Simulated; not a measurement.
OsCl4 (space group Cmmm) relaxed with several functionals (plane waves to 420 eV, scalar-relativistic PAW, no spin-orbit coupling, symmetry kept). The database cell has 23.50 Å³/atom; its temperature or method isn't stated, so the comparison with it is no error of the functional. Collinear spin.

```csv
functional,conventional cell,V (Å³/atom),against the database cell (%),gap on mesh (eV),largest moment (μB)
PBE+D3(BJ),"a = 7.993 Å, b = 8.365 Å, c = 3.606 Å, α = 90.00°, β = 90.00°, γ = 90.00°",24.11,2.6,0.26,1.01
PBEsol,"a = 8.092 Å, b = 8.736 Å, c = 3.579 Å, α = 90.00°, β = 90.00°, γ = 90.00°",25.30,7.6,0.23,0.98
```

Run times: of two of the runs behind this, the shorter needed 2.8 min of wall time and the longer 5.2 min, on one thread of Arm Neoverse V1. Shared hosts; development build.
